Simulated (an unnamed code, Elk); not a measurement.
RbCl: density and ELF between two neighbours

```
Rb Cl
1.0
     0.00000    3.27400    3.27400
     3.27400    0.00000    3.27400
     3.27400    3.27400    0.00000
Rb Cl
1 1
Direct
  0.00000 0.00000 0.00000
  0.50000 0.50000 0.50000
```

Atom numbers follow the list: Rb1, Cl2.

Conventional cell: a = 6.548 Å, b = 6.548 Å, c = 6.548 Å, α = 90.00°, β = 90.00°, γ = 90.00°. Rb (atom 1) has 6 Cl at 3.27 Å as nearest neighbours. Cl (atom 2) has 6 Rb at 3.27 Å as nearest neighbours.

The cell is COD entry 8103714, as deposited and not checked against the literature; nothing was relaxed. It differs from other determinations.

All numbers below come from DFT, PBE, all-electron APW+lo, Dirac cores, scalar-relativistic bands (Elk 11.2.3 with local patches).

The runs use a Γ-centred 6×6×6 k mesh, Fermi–Dirac smearing of 0.0272 eV, R·Kmax = 8 on the mean sphere radius, lmax = 10, no spin polarisation; local orbitals for empty d or f shells were added to the species files; the unnamed code's LAPW agrees with Elk's plain run of this crystal within 0.15 eV in the gap (where the two part, Elk's levels and gaps are left out).

The line runs from the nucleus of Rb1 to its nearest neighbour, Cl2 or a periodic image of it, 3.274 Å away.

Sphere radii: Rb 2.60, Cl 2.20 bohr.

The ELF can kink where the line crosses a sphere's surface.

Problem. What are the place and value of the density minimum between the two nuclei?

Solution. 0.084 e/Å³, about 1.61 Å from Rb1, where the ELF is 0.05.

The profile (rows next to the minimum left out):

```json
{"x (Å)": "0.111", "density (e/Å³)": "448", "ELF": "0.39"}
{"x (Å)": "0.277", "density (e/Å³)": "65.2", "ELF": "0.77"}
{"x (Å)": "0.444", "density (e/Å³)": "7.98", "ELF": "0.25"}
{"x (Å)": "0.610", "density (e/Å³)": "2.77", "ELF": "0.40"}
{"x (Å)": "0.777", "density (e/Å³)": "1.54", "ELF": "0.79"}
{"x (Å)": "0.943", "density (e/Å³)": "0.788", "ELF": "0.83"}
{"x (Å)": "1.110", "density (e/Å³)": "0.377", "ELF": "0.69"}
{"x (Å)": "2.109", "density (e/Å³)": "0.307", "ELF": "0.76"}
{"x (Å)": "2.275", "density (e/Å³)": "0.562", "ELF": "0.85"}
{"x (Å)": "2.442", "density (e/Å³)": "0.993", "ELF": "0.86"}
{"x (Å)": "2.608", "density (e/Å³)": "1.59", "ELF": "0.77"}
{"x (Å)": "2.775", "density (e/Å³)": "2.26", "ELF": "0.18"}
{"x (Å)": "2.941", "density (e/Å³)": "9.23", "ELF": "0.38"}
{"x (Å)": "3.108", "density (e/Å³)": "105", "ELF": "0.82"}
```

Wall time of the runs with 2 atoms in the input: unnamed code, 13 s on one thread of Intel Xeon Platinum 8259CL (Skylake/Cascade Lake). The hosts were shared with other jobs. The unnamed code was a development build.
